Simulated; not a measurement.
# Structures of YTl: which is lowest?

Plane-wave DFT with scalar-relativistic PAW potentials, cutoff 500 eV, Γ-centred meshes chosen by cell and gap, Gaussian smearing with energies taken to zero width. Every cell was relaxed (cell and atoms) in a run of its own, within the symmetry of its start. Functional: r2SCAN.

Relaxed structures (starts from databases or built by putting these elements on another compound's sites):
A. Pm-3m, 2 atoms in the computed cell, a = 3.782 Å; sites (symmetry × multiplicity) Y m-3m × 1, Tl m-3m × 1; start: database
B. Cmcm, 4 atoms in the computed cell, a = 4.566 Å, b = 11.449 Å, c = 4.345 Å; sites (symmetry × multiplicity) Y m2m × 4, Tl m2m × 4; start: built

Task: Rank them by energy. Could pressure change the order?

Result:
```tsv
structure	group	E − E(lowest) (meV/atom)	V (Å³/atom)	gap on mesh (eV)
B	Cmcm	0.0	28.39	0.00
A	Pm-3m	29.5	27.05	0.00
```

B is lowest, 30 meV/atom under A. A is denser by 1.35 Å³/atom, so pressure favours it: ΔE/ΔV, with ΔE in eV and 1 eV/Å³ = 160.2 GPa, gives about 3.5 GPa for equal enthalpy if both cells were rigid, a rough figure since the two compress differently. Other structures may lie lower than all of these, and vibrations aren't counted.

Spin-orbit coupling is left out, which matters for the bands of heavy elements. For Tl, Pb and Bi spin-orbit coupling shifts energies too.

Timing: of two timed runs behind this (r2SCAN cell relaxation; inputs of 2 to 4 atoms), the shorter took 44 s of wall time and the longer 4.4 min, on one thread of Arm Neoverse V1 or Arm Neoverse V2. Launch command: `dft run input.yaml --threads 1 --pin off --max-ram 2560MiB --backend cpu --events-out ev --progress --plain --runs-dir out`. The hosts were shared with other jobs. The program was a development build.
